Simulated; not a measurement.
Crystal: MnPt.

```
Pt Mn
1.0
     2.83000    0.00000    0.00000
     0.00000    2.83000    0.00000
     0.00000    0.00000    3.66000
Pt Mn
1 1
Direct
  0.50000 0.50000 0.50000
  0.00000 0.00000 0.00000
```

Program: an electronic-structure code. Alike in all runs: cell as given; cutoff (eV) 266; basis error allowed 0.001 eV/atom.

Order these runs on this cell by their pressure, lowest first.
A. level PBEsol+U; potentials or basis all-electron LAPW, scalar-relativistic; spin collinear, ferromagnetic start; U Mn d U = 6.2 eV, Pt d U = 4.5 eV; k mesh 9 × 9 × 7; smearing tetrahedron
B. level LDA; potentials or basis all-electron LAPW, relativistic spinors; spin non-collinear, ferromagnetic start, SOC; k mesh 7 × 7 × 5; smearing fermi-dirac 0.05 eV
C. level PBE; potentials or basis all-electron LAPW, scalar-relativistic; spin collinear, ferromagnetic start; k mesh 9 × 9 × 7; smearing gaussian 0.019 eV

B (-12.1 GPa), C (4.4 GPa), A (17.6 GPa).

Caveats: the magnetic state may not be the lowest (some runs); the k mesh is thin for a metal, which can move the energy by tens of meV per atom (some runs); U is the effective U less J, on atomic orbitals that reach past the spheres (some runs); the U is typed as a test and isn't derived for this compound (some runs); the density of states is complete only up to the lowest level of the last band computed (some runs); with tetrahedron occupations forces and stress needn't match the slope of the energy (some runs).

Time and hardware: 3 timed runs behind this (inputs of 2 atoms) took 26 s to 2.1 min of wall time each, on 2 threads of Arm Neoverse V2. Of these: PBE single point, 26 s; LDA band structure with spin-orbit coupling, 2.1 min. Each time covers all that its run computed. The hosts were shared, so the times are rough. The program was a development build.
